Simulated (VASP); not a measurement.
Write the native input for VASP 6.6.1 that does the following.

- Task: single point
- Functional: PBEsol
- Potentials or basis: VASP PAW PBE potentials, release 64 (Ag, Br)
- Cutoff: 520 eV
- k mesh: 14 × 14 × 14
- Occupations: gaussian, width 0.15 eV
- Spin: no spin polarisation
- Dipole correction: no
- Further INCAR settings: ALGO = Normal; EDIFF = 1e-06; NBANDS = 16

The structure of AgBr lies in POSCAR:

```
AgBr
1.0
    3.6040670000      0.0000000000      0.0000000000
    0.0000000000      3.6040670000      0.0000000000
    0.0000000000      0.0000000000      3.6040670000
Ag Br
1 1
Direct
    0.0000000000      0.0000000000      0.0000000000
    0.5000000000      0.5000000000      0.5000000000
```

Measurements of this composition are mostly on another form, of space group No. 225.

The input as run:

INCAR

```
PREC     = Accurate       # precision mode
ENCUT    = 520            # plane-wave cutoff, eV
EDIFF    = 1E-6           # SCF threshold, eV
ISMEAR   = 0              # smearing method
SIGMA    = 0.15           # smearing width, eV
LREAL    = F              # projectors in reciprocal space
LASPH    = T              # aspherical terms in the spheres
NELM     = 100            # most SCF steps
ALGO     = Normal         # electronic algorithm
ISIF     = 2              # what is computed and relaxed
LWAVE    = F              # write WAVECAR
LCHARG   = F              # write CHGCAR
GGA      = PS             # functional
NBANDS   = 16             # bands
```

KPOINTS

```
regular mesh
0
Gamma
  14 14 14
```

Potentials or basis: VASP PAW PBE potentials, release 64 (Ag, Br).

Command:

```bash
$ cat potpaw_PBE.64/Ag/POTCAR potpaw_PBE.64/Br/POTCAR > POTCAR
$ mpirun -np 1 vasp_std > vasp.out
```

Results of the run:

```
Pressure               : -4.1 GPa
Band gap on the k mesh : none (metal or under the smearing width)
```

Caveat: the PAW data sets were made with another functional, which shifts forces and pressure a little.

Wall time 49 s on 1 thread of Intel(R) Xeon(R) Platinum 8488C (Sapphire Rapids), with other jobs on the host, peak memory 0.23 GiB.
